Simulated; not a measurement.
Crystal: NaFeO2.

```xyz
4
Lattice="1.5090 0.8712 5.3371 -1.5090 0.8712 5.3371 0.0000 -1.7424 5.3371" Properties=species:S:1:pos:R:3 pbc="T T T"
Fe    0.0000    0.0000    8.0056
Na    0.0000    0.0000    0.0000
O     0.0000    0.0000    3.7604
O     0.0000    0.0000   12.2508
```

The cell is a database's computed one.

Below is the output of the program for this cell. Logs are shortened: lines on timing, memory, paths and dates and some standing lists are left out, and cuts for length are marked.

```text
Warning: RAYON_NUM_THREADS=2 ignored (pool sized by the plan → 2); use --threads N
Engine: dft, x86_64-unknown-linux-gnu
Pseudopotentials: kind: paw
Pseudopotential: Fe, paw, valence charge 16, recommended cutoff 420 eV (normal), Fe.paw
Pseudopotential: Na, paw, valence charge 9, recommended cutoff 420 eV (normal), Na.paw
Pseudopotential: O, paw, valence charge 6, recommended cutoff 420 eV (normal), O.paw
Functional definition: PBE
  parameter kappa = 0.804
  parameter beta = 0.06672455060314922
  exchange = pbe_x(kappa = kappa, mu = beta*pi^2/3)
  correlation = pbe_c(beta = beta)
Crystal: 4 atoms, lattice volume = 42.099 Å³
Basis set: ecut = 420 eV, 809 PW (Γ), exchange–correlation on 80×80×80 points (8 copies of the dense FFT grid, shifted against one another)
Bands: 24, of which v1, the nominal top of the filled ones, is band 19 counted from 1 (18 counted from 0)
Symmetry: 12 space group operations
Space group: R-3m (ITA 166), of the structure as read, at distance tolerance 3.5e-5 Å
Magnetic group: BNS 166.97 (UNI 1327), of the structure as read, at distance tolerance 3.5e-5 Å
k-points: 44 of 343
Non-local potential: Fe, projectors of the file, l = 0: 3, l = 1: 2, l = 2: 3, l = 3: 1
Non-local potential: Na, projectors of the file, l = 0: 3, l = 1: 2, l = 2: 1
Non-local potential: O, projectors of the file, l = 0: 2, l = 1: 2, l = 2: 1
PAW form: soft (Blöchl's): semilocal exchange-correlation on the pseudo side does not see the compensation charge
PAW one-centre angular grid: Fe, 590 points (default); XC on 64 Gauss nodes
PAW one-centre angular grid: Na, 110 points (default); XC on 64 Gauss nodes
PAW one-centre angular grid: O, 110 points (default); XC on 64 Gauss nodes
[... 477 lines left out ...]
  k-point 2 ↑: bands = ["-81.1261", "-47.1327", "-47.1128", "-47.0990", "-40.9879", "-13.0197", "-12.9338", "-12.8787", "-8.8752", "-8.1899", "3.3815", "3.9611", "4.0847", "4.1919", "5.3167", "6.1557", "6.7841", "7.2113", "7.2666", "8.6350", "9.4181", "15.4887", "18.2364", "19.4529"]
  k-point 43 ↓: bands = ["-76.4330", "-42.5406", "-42.5198", "-42.5118", "-40.9889", "-12.9786", "-12.8909", "-12.8491", "-8.5569", "-7.7661", "4.8204", "5.1758", "5.8666", "7.0748", "7.2755", "7.6710", "9.7744", "10.0235", "10.5270", "11.6436", "12.1125", "15.9443", "16.3102", "19.6441"]
--- Elastic constants: 3 strain directions × 2 members + reference (group order 12) ---
  dense FFT box of the reference and of every strained cell: 40×40×40
  strains applied: 11, 33, 23; error gains: componentwise 1.00 (the most a stress slope's error grows in a printed constant), spectral 1.41 (1 for all six strains in a standard setting)
  reference relaxed by the batch: 4 steps; max|allowed force component| 1.52e-1 eV/Å at the deck's positions, 6.15e-8 at the last accepted step, 1.18e-7 by the solve of record
  largest displacement 9.7e-3 Å; the constants are those of the deck's cell at these positions:
  atoms:
    - { symbol: Fe, position: [0.49999999999999994, 0.49999999999999994, 0.49999999999999994] }
    - { symbol: Na, position: [2.708615469233475e-20, 2.7086154692334748e-20, 2.7086154691557286e-20] }
    - { symbol: O, position: [0.23546474123656927, 0.23546474123656927, 0.2354647412365693] }
    - { symbol: O, position: [0.7645352587634306, 0.7645352587634306, 0.7645352587634308] }
  C = ∂σ_k/∂η_j (tension-positive GPa; Voigt order 11 22 33 23 13 12):
       193.799    124.117     66.013    -18.007      0.000      0.000
       124.117    193.799     66.013     18.007      0.000      0.000
        66.217     66.217    213.633     -0.000      0.000      0.000
       -18.251     18.251     -0.000     50.456      0.000      0.000
        -0.000      0.000     -0.000     -0.000     50.456    -18.251
         0.000     -0.000      0.000      0.000    -18.007     34.841
  reference stress σ⁰ (GPa):     -4.508     -4.508     -4.736      0.000     -0.000     -0.000
  C* (energy form; C + prestress term) asymmetry max|C*_kj − C*_jk| = 2.435e-1 GPa — a small one proves nothing (zero by symmetry where the batch's group is 432, −43m or m−3m); a large one is finite-difference/SCF noise where every solve meets its electron count
  moduli (Voigt/Reuss/Hill, GPa): K = 123.77/123.10/123.43   G = 50.14/37.91/44.02   E = 118.04   ν = 0.341
  mechanically stable: yes (min eigenvalue of sym C = 22.91 GPa)
  the stresses are not corrected for the forces that the relaxations left standing (`elastic.f_tol`)
  strain η (Voigt 11):  stress-route row diagonal C_11 = 193.80 GPa, energy-path curvature d²(F+E_count+ΔE)/dδ²/Ω₀ = 193.83 GPa
         δ    σ_11 (GPa)             F (eV)   n_scf  n_hpsi   n_pw
    -2.000e-3      -4.8897       -7102.2027268       2   39164    833   relax 5 steps, max|allowed force component| 1.15e-5 eV/Å
     2.000e-3      -4.1146       -7102.2074949       2   39138    836   relax 3 steps, max|allowed force component| 2.64e-5 eV/Å
  strain η (Voigt 33):  stress-route row diagonal C_33 = 213.63 GPa, energy-path curvature d²(F+E_count+ΔE)/dδ²/Ω₀ = 212.72 GPa
         δ    σ_33 (GPa)             F (eV)   n_scf  n_hpsi   n_pw
    -2.000e-3      -5.1644       -7102.2025945       2   17250    833   relax 2 steps, max|allowed force component| 2.61e-5 eV/Å
     2.000e-3      -4.3099       -7102.2076104       2   17284    835   relax 3 steps, max|allowed force component| 9.13e-8 eV/Å
  strain η (Voigt 23):  stress-route row diagonal C_44 = 50.46 GPa, energy-path curvature d²(F+E_count+ΔE)/dδ²/Ω₀ = 52.63 GPa
         δ    σ_23 (GPa)             F (eV)   n_scf  n_hpsi   n_pw
    -2.000e-3      -0.1003       -7102.2051844       2   39218    835   relax 3 steps, max|allowed force component| 1.18e-6 eV/Å
     2.000e-3       0.1016       -7102.2052110       2   39113    835   relax 4 steps, max|allowed force component| 2.17e-6 eV/Å
```

**Question.** Write the input and the command behind it.

**Answer.** Elastic constants with PBE, collinear spin, ferromagnetic start. The files as run (others can give the same):

input.yaml
```yaml
crystal:
  lattice:
    - [1.5090029946, 0.8712232851, 5.337054717]
    - [-1.5090029946, 0.8712232851, 5.337054717]
    - [0.0, -1.7424465703, 5.337054717]
  atoms:
    - { symbol: Fe, position: [0.5, 0.5, 0.5], spin: 3.0 }
    - { symbol: Na, position: [0.0, 0.0, 0.0] }
    - { symbol: O, position: [0.23486116, 0.23486116, 0.23486116] }
    - { symbol: O, position: [0.76513884, 0.76513884, 0.76513884] }
hamiltonian:
  xc: pbe
  pseudopotentials: { kind: paw }
magnetization:
  spin_polarized: true
kpoints:
  mp_grid: { grid: [7, 7, 7] }
scf:
  occupations: { method: fermi_dirac, width: 0.05 }
output:
  forces: true
  stress: true
elastic:
  mode: relaxed_ion
  stencil: two_point
```

Potentials or basis: built-in PAW.
Launch:
```bash
$ dft run input.yaml --threads 2 --pin off --max-ram 5632MiB --backend cpu --events-out ev --progress --plain --runs-dir out
```

Caveat: the cell is more than 3 GPa from zero pressure, which shifts response properties; elastic constants of metals need much finer meshes, so these are rough; the pressure holds a Pulay correction of +0.6 GPa for the finite cutoff; a cell with one magnetic atom can't hold antiferromagnetic order, which such compounds often take; semilocal functionals often make such compounds metallic where correlation or magnetic order opens a gap, which also shifts bond lengths.

Cost: the PBE elastic-constant run behind this (4 atoms in its input) took 72 s on 2 threads of Intel Xeon 6975P-C (Granite Rapids), with a peak memory of 0.61 GiB. The host was shared, so the time is rough. The program was a development build.
